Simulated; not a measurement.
**Ti5Ge3: a single-point run**

Aim: the field gradients at the nuclei of Ti5Ge3, from a sound single-point run.

Program: an electronic-structure code. Level of theory: DFT, PBE, plane-wave PAW, default files, scalar-relativistic, frozen cores. These are calculated values, not measurements.

### Step 1. Starting point

Symmetry: P6_3/mcm, No. 193, hexagonal system. Conventional cell: a = 7.537 Å, b = 7.537 Å, c = 5.223 Å, α = 90.00°, β = 90.00°, γ = 120.00°. Around Ti (site symmetry 32) lie 2 Ti at 2.61 Å and 6 Ge at 2.65 Å. Ti (site symmetry m2m) is surrounded by 5 Ge at 2.62 to 2.91 Å and 10 Ti at 3.00 to 3.25 Å. Around Ge (site symmetry m2m) lie 9 Ti at 2.62 to 2.91 Å.

As a file:

```cif
data_structure
_symmetry_space_group_name_H-M 'P 1'
_symmetry_Int_Tables_number 1
_cell_length_a 7.5370
_cell_length_b 7.5370
_cell_length_c 5.2230
_cell_angle_alpha 90.000
_cell_angle_beta 90.000
_cell_angle_gamma 120.000
_cell_volume 256.95
loop_
_atom_site_label
_atom_site_type_symbol
_atom_site_fract_x
_atom_site_fract_y
_atom_site_fract_z
_atom_site_occupancy
Ti1 Ti 0.33333 0.66667 0.00000 1
Ti2 Ti 0.66667 0.33333 0.50000 1
Ti3 Ti 0.66667 0.33333 0.00000 1
Ti4 Ti 0.33333 0.66667 0.50000 1
Ti5 Ti 0.23000 0.00000 0.25000 1
Ti6 Ti 0.23000 0.23000 0.75000 1
Ti7 Ti 0.00000 0.23000 0.25000 1
Ti8 Ti 0.77000 0.00000 0.75000 1
Ti9 Ti 0.77000 0.77000 0.25000 1
Ti10 Ti 0.00000 0.77000 0.75000 1
Ge1 Ge 0.60000 0.00000 0.25000 1
Ge2 Ge 0.60000 0.60000 0.75000 1
Ge3 Ge 0.00000 0.60000 0.25000 1
Ge4 Ge 0.40000 0.00000 0.75000 1
Ge5 Ge 0.40000 0.40000 0.25000 1
Ge6 Ge 0.00000 0.40000 0.75000 1
```

### Step 2. Input and run

input.yaml

```yaml
crystal:
  lattice:
    - [7.5369984982, 0.0, 0.0]
    - [-3.7684992491, 6.5272321677, 0.0]
    - [0.0, 0.0, 5.223]
  atoms:
    - { symbol: Ti, position: [0.3333333333, 0.6666666667, 0.0] }
    - { symbol: Ti, position: [0.6666666667, 0.3333333333, 0.5] }
    - { symbol: Ti, position: [0.6666666667, 0.3333333333, 0.0] }
    - { symbol: Ti, position: [0.3333333333, 0.6666666667, 0.5] }
    - { symbol: Ti, position: [0.23, 0.0, 0.25] }
    - { symbol: Ti, position: [0.23, 0.23, 0.75] }
    - { symbol: Ti, position: [0.0, 0.23, 0.25] }
    - { symbol: Ti, position: [0.77, 0.0, 0.75] }
    - { symbol: Ti, position: [0.77, 0.77, 0.25] }
    - { symbol: Ti, position: [0.0, 0.77, 0.75] }
    - { symbol: Ge, position: [0.6, 0.0, 0.25] }
    - { symbol: Ge, position: [0.6, 0.6, 0.75] }
    - { symbol: Ge, position: [0.0, 0.6, 0.25] }
    - { symbol: Ge, position: [0.4, 0.0, 0.75] }
    - { symbol: Ge, position: [0.4, 0.4, 0.25] }
    - { symbol: Ge, position: [0.0, 0.4, 0.75] }
kpoints:
  mp_grid: { grid: [5, 5, 7] }
scf:
  occupations: { method: fermi_dirac, width: 0.05 }
  max_iter: 100
hamiltonian:
  xc: pbe
  pseudopotentials: { kind: paw, frozen_core: stored }
output:
  forces: true
  stress: true
  populations: true
  efg: { quadrupole_moments_barn: { Ti: 0.247, Ge: -0.196 } }
basis:
  ecutwfc: "50 eV"
```

The run is started by

```console
> dft run input.yaml --threads 1 --pin off --max-ram 3072MiB --backend cpu --events-out ev --progress --plain --runs-dir out
```

What happens when this is run?

This run ends as converged, with warnings (cutoff below recommended). It gives a pressure of -3544 GPa and a largest force of 11.1 eV/Å, which is large.

The suspect setting: basis.ecutwfc is 50 eV. The basis cutoff is far too low: the plane waves can't represent the orbitals near the cores. The potentials' recommended cutoff is 420 eV.

Run again and compare: delete basis.ecutwfc (the default then holds).

Run times: of two timed runs behind this (inputs of 16 atoms), the shorter needed 2.9 s of wall time and the longer 16 s, on one thread of AMD EPYC 9R45 (Zen 5). The hosts were shared, and the program was a development build.
